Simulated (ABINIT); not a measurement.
Here is an ABINIT 10.8.3 (patched build) calculation.

File run.abi:

```
# Pseudopotentials
pp_dirpath "./"
pseudos "Sc.upf, F.upf"

# Structure
acell 3*1.0 Angstrom
rprim
     4.0124500000     0.0000000000     0.0000000000
     0.0000000000     4.0124500000     0.0000000000
     0.0000000000     0.0000000000     4.0124500000
ntypat 2
znucl 21 9
natom 4
typat 1 2 2 2
xcart
     0.0000000000     0.0000000000     0.0000000000
     0.0000000000     0.0000000000     3.7912157944
     0.0000000000     3.7912157944     0.0000000000
     3.7912157944     0.0000000000     0.0000000000

# Plane-wave basis
ecut 36.0

# k points
kptopt 1
ngkpt 5 5 5
nshiftk 1
shiftk 0.0 0.0 0.0

# Exchange and correlation
ixc 7

# Bands and occupations
nband 20
occopt 3
tsmear 0.05 eV

# SCF cycle
nstep 100
tolvrs 1.0e-10

# Output
iomode 3
prtwf 0
prtden 0
prteig 0
prtebands 0
```

Potentials or basis: PseudoDojo NC SR LDA v0.4 stringent.

The run is started by

```console
$ mpirun --bind-to none -np 4 abinit run.abi > log 2>&1
```

Task: Predict the pressure.

Result: -4.4 GPa.

Task: Predict the band gap on the k mesh.

Result: 6.30 eV, indirect (least direct gap 6.79 eV).

Caveat: the cutoff is short for stress, so the pressure is rough; an odd mesh through Γ misses points on the zone boundary, where band edges often lie. As with any semilocal functional, this LDA gap is likely too small.

The LDA single point behind this (4 atoms in its input) took 11 s (wall time) on 4 MPI ranks of Intel Xeon 6975P-C (Granite Rapids). The host was shared, so the time is rough.
